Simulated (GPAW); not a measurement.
Runs of GPAW 26.7.0 on Zr. Symmetry: P6_3/mmc, No. 194, hexagonal system. The conventional cell has a = 3.232 Å, b = 3.232 Å, c = 5.147 Å, α = 90.00°, β = 90.00°, γ = 120.00°. Zr (site symmetry -6m2) is surrounded by 12 Zr at 3.18 to 3.23 Å. 

```tsv
task	level	potentials or basis	spin	cell	k mesh	band path	band points	spin axis theta (degrees)	spin axis phi (degrees)	soc after scf	gap on the mesh (eV)	pressure (GPa)	relaxed volume (Å³/atom)
band structure	PBEsol	PAW data sets generated in the run's folder for this functional, pw	SOC, no magnetisation	as given	7 × 7 × 4	GMKGALHA,LM,KH	100	0	0	second variation	-	-3.5	-
relaxation of cell and atoms	BLYP	PAW data sets generated in the run's folder for this functional, pw	off	relaxed	9 × 9 × 5	-	-	-	-	-	none	-0.1	24.08
band structure	LDA	PAW data sets generated in the run's folder for this functional, pw	off	as given	7 × 7 × 4	GMKGALHA,LM,KH	100	-	-	-	-	-6.4	-
relaxation of cell and atoms	PBEsol+D4	PAW data sets generated in the run's folder for this functional, pw	off	relaxed	7 × 7 × 4	-	-	-	-	-	none	0.1	(a)
relaxation of cell and atoms	RPBE+D3(BJ)	the program's PAW data sets (release 1.2.1) made for this functional, pw	off	relaxed to 10 GPa	7 × 7 × 4	-	-	-	-	-	none	10.0	-
```

Alike in all rows: cutoff (eV) 600; smearing fermi-dirac 0.05 eV.

Question: Estimate the missing entries.

Answer: (a) 22.21.

Caveats: the real-space grid changes only in steps as the cell moves (some runs); pairwise dispersion overbinds metals, which lowers pressure and volume (some runs); spin-orbit coupling was added after a scalar SCF, so levels and gaps hold it while energy, forces, pressure and moments don't (some runs); this program's spin-orbit splittings come out too wide for heavy elements (some runs); the volume moved by over 15 % at a fixed basis, so the end points are rough (some runs).

A k mesh can miss the band edges, and rows without SOC leave out spin-orbit coupling on Zr.

A gap of «none» marks a metal or a gap under the smearing width.

Runs at the PBE level aren't shown here.

Wall-clock times with 2 atoms in the input: PBEsol+D4 cell relaxation, 41 s; LDA band structure, 52 s; PBEsol band structure, 54 s; RPBE+D3(BJ) cell relaxation, 70 s; BLYP cell relaxation, 3.4 min. They ran on one thread of Arm Neoverse V1 or Arm Neoverse V2. Each time covers all that its run computed. The hosts were shared with other jobs, which can slow a run.
